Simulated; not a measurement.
**LaNi, one cell by several methods**

```
La Ni
1.0
     1.90498   -5.45214    0.00000
     1.90498    5.45214    0.00000
     0.00000    0.00000    4.36346
La Ni
2 2
Cartesian
  1.9050 -3.9969 3.2726
  1.9050 3.9969 1.0909
  1.9050 -0.7939 3.2726
  1.9050 0.7939 1.0909
```

Atom numbers follow the list: La1, La2, Ni3, Ni4.

Structure from Materials Project entry mp-1064719 (possibly hypothetical), not relaxed further.

Spin polarisation is left out, and whether a magnetic state lies lower isn't shown here.

Spin–orbit coupling is left out, though it moves levels of the heavy atoms by tenths of an eV or more.

All numbers are computed: DFT, PBE, PAW with the program's default frozen-core files, scalar-relativistic; DFT, PBE, all-electron PAW with datasets made for the crystal, scalar-relativistic; DFT, PBE, all-electron LAPW, scalar-relativistic.

For PAW: a Γ-centred 10×10×8 k mesh, Fermi–Dirac smearing of 0.05 eV, cutoff 420 eV, no spin polarisation. The crystal-made all-electron datasets (AE datasets) take a cutoff of 260 eV at this cell. LAPW targets a basis error of 0.5 meV/atom. The runs share mesh, smearing and spin set-up. Plane-wave (PAW) pressures include the program's estimate of the Pulay term.

Stress and pressure are positive in compression.

No spin–orbit coupling: at heavy atoms the gradients can be off by tens of per cent for that reason.

In a metal, gradients converge slowly with the k mesh: the values move by tens of per cent from one mesh to another, at times in sign, so only the comparison on one mesh counts.

Levels count from the Fermi level.

```tsv
quantity	PAW	AE datasets	LAPW
pressure (GPa)	1.28	1.29	1.29
stress xx (GPa)	1.60	1.60	1.60
stress yy (GPa)	1.09	1.10	1.10
stress zz (GPa)	1.16	1.16	1.16
force on La1, y (eV/Å)	0.081	0.080	0.079
force on Ni3, y (eV/Å)	-0.060	-0.059	-0.058
highest filled level at A0 (eV)	-1.230	-1.230	-1.230
lowest empty level at A0 (eV)	0.079	0.079	0.079
highest filled level at C0 (eV)	-0.004	-0.003	-0.003
lowest empty level at C0 (eV)	0.849	0.851	0.851
highest filled level at Z (eV)	-1.118	-1.118	-1.118
lowest empty level at Z (eV)	0.247	0.248	0.248
field gradient Vzz at La1 (10²¹ V/m²)	-3.11	-3.12	–
field gradient Vzz at Ni3 (10²¹ V/m²)	2.85	2.88	–
```

PAW's pressure differs from the LAPW value by about 0.01 GPa or less.

Timing: 3 timed runs behind this (inputs of 4 atoms) took 67 s to 6.4 min of wall time each, on one thread (processor not recorded). The program was a development build.
